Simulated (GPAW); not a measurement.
Runs of GPAW 26.7.0 on BaO. The structure is cubic, space group Fm-3m (No. 225). The conventional cell has a = 5.500 Å, b = 5.500 Å, c = 5.500 Å, α = 90.00°, β = 90.00°, γ = 90.00°. Ba (site symmetry m-3m) is surrounded by 6 O at 2.75 Å. Around O (site symmetry m-3m) lie 6 Ba at 2.75 Å. 

```csv
task,level,potentials or basis,spin,k mesh,cutoff (eV),smearing,maxiter,band path,band points,spin axis theta (degrees),spin axis phi (degrees),gap on the mesh (eV),pressure (GPa)
band structure,PBEsol,"PAW data sets generated in the run's folder for this functional, pw","SOC, no magnetisation",8 × 8 × 8,800,fermi-dirac 0.05 eV,150,"GXWKGLUWLK,UX",100,0,0,(a),0.8
band structure,PBEsol,"PAW data sets generated in the run's folder for this functional, pw",off,8 × 8 × 8,800,fermi-dirac 0.05 eV,150,"GXWKGLUWLK,UX",100,-,-,1.82,0.8
dielectric tensor,LDA,"the program's PAW data sets (release 1.2.1) made for this functional, pw",off,7 × 7 × 7,600,fermi-dirac 0.001 eV,150,-,-,-,-,1.93,-
single point,LDA,"the program's PAW data sets (release 1.2.1) made for this functional, pw",off,7 × 7 × 7,600,fermi-dirac 0.05 eV,120,-,-,-,-,1.93,-3.9
```

Alike in all rows: cell as given.

Question: Estimate the missing entries.

Answer: (a) 1.74.

Caveats: spin-orbit coupling is left out, which moves the levels of the heavy elements (some runs); an odd mesh through Γ misses points on the zone boundary, where band edges often lie (some runs); spin-orbit coupling was added after a scalar SCF, so levels and gaps hold it while energy, forces, pressure and moments don't (some runs); this program's spin-orbit splittings come out too wide for heavy elements (some runs); the long-wavelength limit can be off by a per cent or two (some runs); the cutoff is short for stress and forces, so pressures can be off by a GPa or more (some runs).

A k mesh can miss the band edges, and rows without SOC leave out spin-orbit coupling on Ba.

Runs at the PBE level aren't shown here.

Timing: 4 timed runs behind this (inputs of 2 atoms) took 9.7 s to 7.7 min of wall time each, on one thread of various Arm Neoverse and Intel Xeon processors. Of these: LDA single point, 9.7 s; PBEsol band structure (2 runs), 50 to 57 s each. Each time covers all that its run computed. The hosts were shared, so the times are rough.
